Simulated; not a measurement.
**TeRh on a mismatched substrate**

These are results of an electronic-structure code, DFT PBEsol, scalar-relativistic, plane waves, PAW, not measurements. Settings: 420 eV cutoff, 18×18×10 k-mesh, Gaussian smearing of 0.10 eV, no spin polarisation.

The relaxed crystal:

```
Te Rh
1.0
     4.00692    0.00000    0.00000
    -2.00346    3.47009    0.00000
     0.00000    0.00000    5.60367
Te Rh
2 2
Direct
  0.33333 0.66667 0.25000
  0.66667 0.33333 0.75000
  0.00000 0.00000 0.00000
  0.00000 0.00000 0.50000
```

The a-b plane is strained alike in both directions, as on a substrate, while c and the atoms relax within the symmetry that the strain leaves. Stress is positive in compression; energies are free energies at the smearing used, per atom. In a metal the modulus and the response of c depend on the k mesh and the smearing, and in simple metals such as Al they can be off by tens of per cent.

```
strain (%) c (Å)  σ in plane (GPa)  ΔE (meV/atom)
      -6.0  6.0992              9.30          86.56
      -4.0  5.8739              8.08          42.94
      -2.0  5.7175              4.57          11.65
      +0.0  5.6037              0.10           0.00
      +2.0  5.5165             -4.47          10.76
      +4.0  5.4450             -8.56          42.95
      +6.0  5.3826            -12.00          93.94
```

Problem. Get the biaxial modulus twice, from the stresses and from the energies of the innermost pair.

Solution. From stress: M = −Δσ/Δε = (4.57 − (-4.47)) / 0.040 = 226 GPa. Two in-plane directions each store σε/2, so the energy density is Mε²: M = (mean ΔE)/(V ε²) = 11.21 meV / (19.479 Å³ × 0.020²) × 0.16022 GPa Å³/meV = 230 GPa. The two differ by 2 %: energies of a few meV carry noise.

Problem. How well does Mε², with M from the stresses, predict the outermost points?

Solution. 98.9 meV predicted against 86.6 computed at -6.0 %; 98.9 meV predicted against 93.9 computed at +6.0 %. The departures hold terms beyond second order and the noise of the energies.

Problem. How does c respond, and up to what thickness can a film with 1 % or 2 % misfit stay coherent on a thick substrate?

Solution. c answers with ε_c = −0.89 ε. In an isotropic solid that ratio is 2ν/(1 − ν), so ν = r/(2 + r) = 0.31. A film of thickness h stores Mε²h per area, 22.6 mJ/m² per nm at 1 %. The Matthews–Blakeslee balance for pure edge misfit dislocations, h = b/(8πf(1 + ν)) × (ln(h/b) + 1), with b taken as the in-plane vector a = 4.01 Å, solved by iteration, gives 4.0 nm at f = 1 % and 1.3 nm at 2 %. This is an isotropic estimate in which the moduli cancel; the real Burgers vector, glide system, anisotropy and slow kinetics can shift it by a factor of a few, mostly upward.

Cost: 7 runs of about 16 core-minutes in all, on Arm Neoverse V2 (shared hosts).